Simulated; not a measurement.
**How much do the gradients of SeF₄ depend on the method?**

Cell: a computed structure from the Materials Project (it need not be an observed phase).

Space group P2_12_12_1 (No. 19); a = 4.9915, b = 5.5593, c = 11.0815 Å.

| site | Wyckoff | site symmetry | x | y | z |
| --- | --- | --- | --- | --- | --- |
| Se | 4a | 1 | 0.3486 | 0.8972 | 0.1228 |
| F5 | 4a | 1 | 0.1709 | 0.6409 | 0.0531 |
| F9 | 4a | 1 | 0.2938 | 0.9264 | 0.5139 |
| F13 | 4a | 1 | 0.4186 | 0.0806 | 0.7189 |
| F17 | 4a | 1 | 0.0253 | 0.8221 | 0.6905 |

One atom of each set is listed.

First run. Computed with an electronic-structure code: DFT, PBE, plane waves and PAW, scalar-relativistic, 420 eV cutoff, Γ-centred 5×5×3 k-points, Fermi–Dirac smearing 0.02 eV.

```
site  V_zz (10²¹ V/m²)     η
  Se             -25.8  0.33
  F5             15.48  0.19
  F9              23.5  0.11
 F13              23.3  0.13
 F17             16.11  0.15
```

Second run. The same atoms and settings, except that the functional is r2SCAN and the cutoff is 500 eV.

Q: What does the second run give?

A: 

```csv
site,V_zz,η,change of V_zz
Se,-28.5,0.29,-2.67
F5,16.13,0.17,+0.65
F9,24.6,0.10,+1.17
F13,24.5,0.13,+1.19
F17,16.75,0.14,+0.64
```

The largest change of V_zz is on Se, from -25.8 to -28.5. In per cent, |V_zz| changes by +10 on Se, +4 to +5 on F (all sites that start above 0.5).

For the first run: The largest force is 0.5 eV/Å, so the atoms aren't at the calculated equilibrium and relaxing them would move these values.
For the second run: The largest force is 0.4 eV/Å, so the atoms aren't at the calculated equilibrium and relaxing them would move these values.

Cost: of two timed runs behind this (inputs of 20 atoms), the shorter took 3 min of wall time and the longer 5.3 min, on one thread of Arm Neoverse N1. Launch command: `dft run input.yaml --threads 1 --pin off --max-ram 2560MiB --backend cpu --events-out ev --progress --plain --runs-dir out`. The hosts were shared, and the program was a development build.
